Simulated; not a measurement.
TiMo:

```xyz
2
Lattice="1.5936 -2.3604 0.0000 1.5936 2.3604 0.0000 0.0000 0.0000 4.2507" Properties=species:S:1:pos:R:3 pbc="T T T"
Mo    0.0000    0.0000    0.0000
Ti    1.5936    0.0000    2.1254
```

The cell comes from a database or a generator and needn't be the stable form of this composition.

Program: an electronic-structure code. Alike in all runs: task band structure; potentials or basis all-electron LAPW, scalar-relativistic; no spin polarisation; cell as given; k mesh 10 × 10 × 6; smearing fermi-dirac 0.05 eV; basis error allowed 0.001 eV/atom.

Question: Order these runs on this cell by their pressure, lowest first.
A. level LDA; cutoff (eV) 262
B. level PBEsol; cutoff (eV) 262
C. level r2SCAN; cutoff (eV) 263

Answer: A (-11.4 GPa), B (-6.6 GPa), C (-2.0 GPa).

Cost: 3 timed runs behind this (inputs of 2 atoms) took 38 to 41 s of wall time each, on one thread of Arm Neoverse V1. The hosts were shared with other jobs. The program was a development build.
